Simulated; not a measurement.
## A point defect in Si

Computed with an electronic-structure code, DFT PBE, scalar-relativistic, plane waves, PAW. Settings: 420 eV cutoff, 3×3×3 k-mesh, Gaussian smearing of 0.01 eV, collinear spin in charge 0 alone.

Host crystal, relaxed:

```
Si
1.0
     0.00000    2.73505    2.73505
     2.73505    0.00000    2.73505
     2.73505    2.73505    0.00000
Si
2
Direct
  0.25000 0.25000 0.25000
  0.00000 0.00000 0.00000
```

Supercell of 40 atoms, rows in host cell vectors: 1 -3 0; -3 1 2; 0 2 -3. Atoms relax at the host's cell, keeping the symmetry that the supercell leaves at the site. The cell is small, so energies carry finite-size errors of tenths of an eV. The host's Kohn–Sham gap is 0.61 eV. Atoms are taken from and returned to the elements' standard states. Charged cells are corrected for image charges with the computed static dielectric tensor (mean 13.0) and aligned with the host's potential at far atoms (alignment terms reach 0.16 eV). No band-filling term is added, and the Fermi level counts from the host's valence band top.

Starting moments were lost in some runs.

The defect is a foreign atom on a Si site at (0.250, 0.250, 0.250) of the host cell.

| charge | E_f at the valence band top (eV) | over the neutral state (eV) | moment (μB) | largest move (Å) | atoms near the site |
| --- | --- | --- | --- | --- | --- |
| +1 | 1.34 | 0.41 | 0.00 | 0.08 | 4 Si at 2.45 Å |
| 0 | 0.93 | 0.00 | 0.00 | 0.07 | 4 Si at 2.44 Å |
| -1 | 1.03 | 0.09 | 0.00 | 0.06 | 4 Si at 2.43 Å |

Among the charges computed the stable one is 0 at the valence band top, changing to -1 at 0.09 eV. In charge +1 the extra carrier would gain by moving to a band edge of the host, so it isn't bound in the gap. In charge +1, 0 the cell has partly filled bands: a level of the defect may be part filled, the carrier may sit in the host's bands, or levels may cross between the k points, so transitions that involve it are doubtful.

Problem. Which element is it? Judge by the nearest distance in charge 0 and covalent radii.
A. Al
B. Be
C. Ba
D. Rb
E. P

Solution. A. The nearest neighbour is Si at 2.44 Å, and the summed covalent radii with Si are 2.32 Å for Al, 3.26 Å for Ba, 2.07 Å for Be, 2.18 Å for P, 3.31 Å for Rb, so Al fits best. Bonds can miss such sums by a tenth of an ångström or more.

Cost: 4 runs of about 18 core-minutes in all, on Arm Neoverse V2 (shared hosts).